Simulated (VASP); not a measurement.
# A learned difference between two levels of theory for 9 systems

PBE, delta-learned machine-learned force field, VASP 6.6.1. Cutoff, mesh and other numerical settings are chosen for each system.

| System | Space group | Temperature the field is meant for (K) | Target level | Force error with the learned difference (meV/Å) | Force error of the base level alone (meV/Å) |
|---|---|---|---|---|---|
| BeS | F-43m | 300 | HSE06 | 4.3 | 19.3 |
| GaAgS₂ | I-42d | 300 | r2SCAN | 2.4 | 119.5 |
| HgS | F-43m | 500 | r2SCAN | 3.0 | 44.1 |
| PbS | Cmc2_1 | 300 | r2SCAN | 3.2 | 37.9 |
| LiCl | P6_3mc | 300 | r2SCAN | 2.3 | 16.5 |
| Ge | Fd-3m | 790 | r2SCAN | 15.7 | 89.4 |
| AlAs | F-43m | 700 | r2SCAN | 10.6 | 59.1 |
| Se | P3_121 | 300 | r2SCAN | 7.1 | 222.9 |
| PbTe | Pnma | 780 | r2SCAN | 7.4 | 44.3 |

Limits: Not each row is the stable structure of its compound or element.

## Input for LiCl (P6_3mc)

INCAR.step1:
```
PREC = Normal
ENCUT = 340
EDIFF = 1E-6
ISMEAR = 0
SIGMA = 0.05
ALGO = Normal
LREAL = Auto
LASPH = T
NELM = 80
NELMIN = 4
LWAVE = F
LCHARG = F
GGA = PE
KPAR = 4
IBRION = 11
ISIF = 2
NSW = 30
ISYM = 0
```

INCAR.step2, as INCAR.step1 but for:
```
- GGA = PE
+ METAGGA = R2SCAN
+ LMIXTAU = T
```

INCAR.step3:
```
ML_LMLFF = T
ML_MODE = select
ML_ICRITERIA = 0
ML_CTIFOR = 0.002
LWAVE = F
LCHARG = F
```

INCAR.step4:
```
ML_LMLFF = T
ML_MODE = refit
LWAVE = F
LCHARG = F
```

INCAR.step5:
```
PREC = Normal
ENCUT = 340
EDIFF = 1E-6
ISMEAR = 0
SIGMA = 0.05
ALGO = Normal
LREAL = Auto
LASPH = T
NELM = 80
NELMIN = 4
LWAVE = F
LCHARG = F
GGA = PE
KPAR = 4
IBRION = 11
ISIF = 2
NSW = 8
ISYM = 0
```

INCAR.step6, as INCAR.step5 but for:
```
- GGA = PE
+ METAGGA = R2SCAN
+ LMIXTAU = T
```

INCAR.step7, as INCAR.step6 but for:
```
- METAGGA = R2SCAN
- LMIXTAU = T
+ GGA = PE
+ ML_LMLFF = T
+ ML_MODE = delta
+ ML_OUTPUT_MODE = 1
```

KPOINTS.step1:
```
k-points
0
Gamma
  2 2 2
```

KPOINTS.step3:
```
k-points
0
Gamma
  1 1 1
```

POSCAR.fr.step1:
```
  0.153616001820    0.317674660365    0.996691866060
  0.170872607654    0.836648347749    0.996697732386
  0.664794615016    0.332697419091    0.004141908148
  0.675888269746    0.838999764633    0.990762688840
  0.332431529589    0.181904613680    0.499847500028
  0.326008208487    0.662591935313    0.493828831478
  0.827202794863    0.161287495100    0.483583411566
  0.835967764746    0.665051250234    0.487659187468
  0.155739333796    0.329424109822    0.379759515014
  0.158892959287    0.831274328460    0.389696805425
  0.654017246476    0.313332786242    0.392545305778
  0.639071533016    0.812227353896    0.370252777184
  0.328384417570    0.174228059021    0.874140269191
  0.330318350775    0.658975507433    0.886777136696
  0.824231368065    0.185294300990    0.860512467098
  0.828853071167    0.667820046292    0.861445880884

  0.152669401834    0.315743280194    0.001180637664
  0.168742321879    0.820565858673    0.986118768388
  0.673419295154    0.339372478471    0.000246692090
  0.658630453363    0.845420833260    0.006704191319
  0.324544934560    0.171647377966    0.492973258450
  0.340818381580    0.658969209368    0.505316990328
  0.815585998934    0.149758250837    0.472702331183
  0.824700366660    0.649908488497    0.476444125895
  0.161388497518    0.334375024244    0.369620198745
  0.176456467179    0.836954280270    0.388760613541
  0.654593586818    0.330498674159    0.368403979761
  0.676573444928    0.823349807088    0.372257287386
  0.341412107868    0.167804083726    0.867892727203
  0.334360101147    0.649219545865    0.876054890878
  0.825889465707    0.149000766964    0.863187258361
  0.842355663658    0.661335832378    0.900210697892

  0.173967379744    0.319107645355    0.974898699150
  0.160326969843    0.809069321303    0.991214591972
  0.674732251671    0.329580034974    0.976223156592
  0.640485185123    0.817480018040    0.003263064939
  0.319431294340    0.149592692064    0.482064641500
  0.335911883833    0.665160328030    0.491034640414
  0.814786355002    0.154983187751    0.496067255122
  0.821893094760    0.634479662722    0.488707114673
  0.146849959808    0.298319344599    0.373922152759
  0.143250554354    0.798696296687    0.374620013495
  0.647995933623    0.297850276183    0.355686727131
  0.653942363340    0.808278162097    0.388240418038
  0.341123421589    0.151334248157    0.879336041482
  0.320553000627    0.642345393189    0.858679166050
  0.832874194107    0.172099377102    0.850095649119
  0.809491367423    0.657998818293    0.895883424519

  0.169314545648    0.309748361278    0.982510151483
  0.138787733505    0.830352641659    0.012114849749
  0.636552078698    0.298280516763    0.974263602361
  0.656900873776    0.807265203204    0.990394825832
  0.322740755871    0.121544587861    0.483096105308
  0.307316458199    0.639787774321    0.502334438572
  0.837768633320    0.157699599940    0.520532078604
  0.816612890525    0.637943976830    0.492310178075
  0.148309129806    0.312846760191    0.371354424460
  0.141944082325    0.794115490649    0.360343677805
  0.649447883467    0.299917531634    0.359517610366
  0.687047238138    0.845418189409    0.354522474164
  0.309506660453    0.130325412153    0.841425710674
  0.319306019369    0.676814431235    0.876796187617
  0.833491001381    0.128104417469    0.912065056108
  0.812515680665    0.639683468556    0.849581866526

  0.150105805011    0.331601402365    0.011444050339
  0.149590467655    0.827792450491    0.994469490367
  0.629249674987    0.276018292970    0.976002027979
  0.650133429926    0.807687103646    0.001807556864
  0.323541327772    0.116453845847    0.478349149587
  0.312243600889    0.624160152705    0.505051942375
  0.834295233333    0.136069319007    0.500693510010
  0.795591444152    0.629526666760    0.473456024799
  0.171746725743    0.280421300252    0.382755474707
  0.147880430793    0.784011288222    0.370383576420
  0.648094752852    0.301461650970    0.358604371247
  0.639414802390    0.795549853355    0.377596487054
  0.282299153389    0.140339492929    0.859560635188
  0.323212170897    0.648189725368    0.874726930522
  0.825543603869    0.130380280965    0.878743216406
  0.818144142896    0.636373860029    0.896290691357

  0.139073684387    0.312882290177    0.990524075917
  0.150754516297    0.804844868773    0.993716329726
  0.637514323338    0.306040307817    0.986702159562
  0.644975801821    0.808226659170    0.006957409547
  0.330379123614    0.116494174076    0.500900171047
  0.308810814832    0.624431843459    0.507879783798
  0.803546452294    0.129683205699    0.482609483749
  0.818268975572    0.635777522672    0.496494384165
  0.133376133889    0.277914416415    0.369937303445
  0.151899897244    0.814379926701    0.389867045104
  0.632787904497    0.301421840314    0.369878369725
  0.620335240343    0.781873292384    0.371023206679
  0.310987978559    0.150315649885    0.882210997565
  0.323546143981    0.643027511871    0.877301465255
  0.797392214130    0.147766254580    0.856439292899
  0.825950280177    0.644829617162    0.857413730055

  0.120632991776    0.311248927720    0.008277831537
  0.103360772195    0.802512654258    0.991932595906
  0.593798815235    0.296773832641    0.014354765931
  0.626164958873    0.821617899452    0.023716856726
  0.267693864061    0.115625574894    0.490886002328
  0.260132346983    0.615307035464    0.505068028763
  0.751056532337    0.115756815340    0.552346092001
  0.786124594014    0.613489838258    0.521485873230
  0.066740242190    0.279222495518    0.402624083063
  0.096403955847    0.793715365977    0.381469183795
  0.583319092235    0.286346596407    0.409829947624
  0.624971174334    0.783590640159    0.382883085971
  0.279437400691    0.144453390268    0.857420841647
  0.275530372034    0.624353488000    0.868657634672
  0.787281107634    0.163600194872    0.925490188049
  0.765294046473    0.617401364726    0.908697443091

  0.069888202921    0.302017292974    0.985844759293
 [... further structures ...]
```

POSCAR.fr.step2:
```
  0.153616001820    0.317674660365    0.996691866060
  0.170872607654    0.836648347749    0.996697732386
  0.664794615016    0.332697419091    0.004141908148
  0.675888269746    0.838999764633    0.990762688840
  0.332431529589    0.181904613680    0.499847500028
  0.326008208487    0.662591935313    0.493828831478
  0.827202794863    0.161287495100    0.483583411566
  0.835967764746    0.665051250234    0.487659187468
  0.155739333796    0.329424109822    0.379759515014
  0.158892959287    0.831274328460    0.389696805425
  0.654017246476    0.313332786242    0.392545305778
  0.639071533016    0.812227353896    0.370252777184
  0.328384417570    0.174228059021    0.874140269191
  0.330318350775    0.658975507433    0.886777136696
  0.824231368065    0.185294300990    0.860512467098
  0.828853071167    0.667820046292    0.861445880884

  0.152669401834    0.315743280194    0.001180637664
  0.168742321879    0.820565858673    0.986118768388
  0.673419295154    0.339372478471    0.000246692090
  0.658630453363    0.845420833260    0.006704191319
  0.324544934560    0.171647377966    0.492973258450
  0.340818381580    0.658969209368    0.505316990328
  0.815585998934    0.149758250837    0.472702331183
  0.824700366660    0.649908488497    0.476444125895
  0.161388497518    0.334375024244    0.369620198745
  0.176456467179    0.836954280270    0.388760613541
  0.654593586818    0.330498674159    0.368403979761
  0.676573444928    0.823349807088    0.372257287386
  0.341412107868    0.167804083726    0.867892727203
  0.334360101147    0.649219545865    0.876054890878
  0.825889465707    0.149000766964    0.863187258361
  0.842355663658    0.661335832378    0.900210697892

  0.173967379744    0.319107645355    0.974898699150
  0.160326969843    0.809069321303    0.991214591972
  0.674732251671    0.329580034974    0.976223156592
  0.640485185123    0.817480018040    0.003263064939
  0.319431294340    0.149592692064    0.482064641500
  0.335911883833    0.665160328030    0.491034640414
  0.814786355002    0.154983187751    0.496067255122
  0.821893094760    0.634479662722    0.488707114673
  0.146849959808    0.298319344599    0.373922152759
  0.143250554354    0.798696296687    0.374620013495
  0.647995933623    0.297850276183    0.355686727131
  0.653942363340    0.808278162097    0.388240418038
  0.341123421589    0.151334248157    0.879336041482
  0.320553000627    0.642345393189    0.858679166050
  0.832874194107    0.172099377102    0.850095649119
  0.809491367423    0.657998818293    0.895883424519

  0.169314545648    0.309748361278    0.982510151483
  0.138787733505    0.830352641659    0.012114849749
  0.636552078698    0.298280516763    0.974263602361
  0.656900873776    0.807265203204    0.990394825832
  0.322740755871    0.121544587861    0.483096105308
  0.307316458199    0.639787774321    0.502334438572
  0.837768633320    0.157699599940    0.520532078604
  0.816612890525    0.637943976830    0.492310178075
  0.148309129806    0.312846760191    0.371354424460
  0.141944082325    0.794115490649    0.360343677805
  0.649447883467    0.299917531634    0.359517610366
  0.687047238138    0.845418189409    0.354522474164
  0.309506660453    0.130325412153    0.841425710674
  0.319306019369    0.676814431235    0.876796187617
  0.833491001381    0.128104417469    0.912065056108
  0.812515680665    0.639683468556    0.849581866526

  0.150105805011    0.331601402365    0.011444050339
  0.149590467655    0.827792450491    0.994469490367
  0.629249674987    0.276018292970    0.976002027979
  0.650133429926    0.807687103646    0.001807556864
  0.323541327772    0.116453845847    0.478349149587
  0.312243600889    0.624160152705    0.505051942375
  0.834295233333    0.136069319007    0.500693510010
  0.795591444152    0.629526666760    0.473456024799
  0.171746725743    0.280421300252    0.382755474707
  0.147880430793    0.784011288222    0.370383576420
  0.648094752852    0.301461650970    0.358604371247
  0.639414802390    0.795549853355    0.377596487054
  0.282299153389    0.140339492929    0.859560635188
  0.323212170897    0.648189725368    0.874726930522
  0.825543603869    0.130380280965    0.878743216406
  0.818144142896    0.636373860029    0.896290691357

  0.139073684387    0.312882290177    0.990524075917
  0.150754516297    0.804844868773    0.993716329726
  0.637514323338    0.306040307817    0.986702159562
  0.644975801821    0.808226659170    0.006957409547
  0.330379123614    0.116494174076    0.500900171047
  0.308810814832    0.624431843459    0.507879783798
  0.803546452294    0.129683205699    0.482609483749
  0.818268975572    0.635777522672    0.496494384165
  0.133376133889    0.277914416415    0.369937303445
  0.151899897244    0.814379926701    0.389867045104
  0.632787904497    0.301421840314    0.369878369725
  0.620335240343    0.781873292384    0.371023206679
  0.310987978559    0.150315649885    0.882210997565
  0.323546143981    0.643027511871    0.877301465255
  0.797392214130    0.147766254580    0.856439292899
  0.825950280177    0.644829617162    0.857413730055

  0.120632991776    0.311248927720    0.008277831537
  0.103360772195    0.802512654258    0.991932595906
  0.593798815235    0.296773832641    0.014354765931
  0.626164958873    0.821617899452    0.023716856726
  0.267693864061    0.115625574894    0.490886002328
  0.260132346983    0.615307035464    0.505068028763
  0.751056532337    0.115756815340    0.552346092001
  0.786124594014    0.613489838258    0.521485873230
  0.066740242190    0.279222495518    0.402624083063
  0.096403955847    0.793715365977    0.381469183795
  0.583319092235    0.286346596407    0.409829947624
  0.624971174334    0.783590640159    0.382883085971
  0.279437400691    0.144453390268    0.857420841647
  0.275530372034    0.624353488000    0.868657634672
  0.787281107634    0.163600194872    0.925490188049
  0.765294046473    0.617401364726    0.908697443091

  0.069888202921    0.302017292974    0.985844759293
 [... further structures ...]
```

6 further input files aren't shown.

Commands (each step's output is kept before the next begins):
```
cat potpaw_PBE.64/Cl/POTCAR potpaw_PBE.64/Li/POTCAR > POTCAR
# POSCAR.fr: 29 further structures after the one in POSCAR, taken evenly from ML_AB
cp INCAR.step1 INCAR
cp KPOINTS.step1 KPOINTS
cp POSCAR.step1 POSCAR
mpirun -np 4 vasp_std < POSCAR.fr > vasp.out
# POSCAR.fr: 29 further structures after the one in POSCAR, taken evenly from ML_AB
cp INCAR.step2 INCAR
mpirun -np 4 vasp_std < POSCAR.fr > vasp.out
# ML_AB written from the two interactive runs: energies, forces and stresses of the target level less those of the base level
cp INCAR.step3 INCAR
cp KPOINTS.step3 KPOINTS
cp POSCAR.step3 POSCAR
mpirun -np 4 vasp_gam > vasp.out
cp ML_ABN ML_AB
cp INCAR.step4 INCAR
mpirun -np 4 vasp_gam > vasp.out
# POSCAR.test: 7 further structures after the one in POSCAR, taken evenly from XDATCAR of a force-field run
cp INCAR.step5 INCAR
cp KPOINTS.step1 KPOINTS
cp POSCAR.step5 POSCAR
mpirun -np 4 vasp_std < POSCAR.test > vasp.out
# POSCAR.test: 7 further structures after the one in POSCAR, taken evenly from XDATCAR of a force-field run
cp INCAR.step6 INCAR
mpirun -np 4 vasp_std < POSCAR.test > vasp.out
cp ML_FFN ML_FF
# POSCAR.test: 7 further structures after the one in POSCAR, taken evenly from XDATCAR of a force-field run
cp INCAR.step7 INCAR
mpirun -np 4 vasp_std < POSCAR.test > vasp.out
```

Time and hardware: 9 timed runs behind this (inputs of 16 to 24 atoms) needed 18 min to 2.1 h of wall time each (median 32 min), on 4 to 8 MPI ranks of various AMD EPYC and Intel Xeon processors. The hosts were shared, so the times are rough.
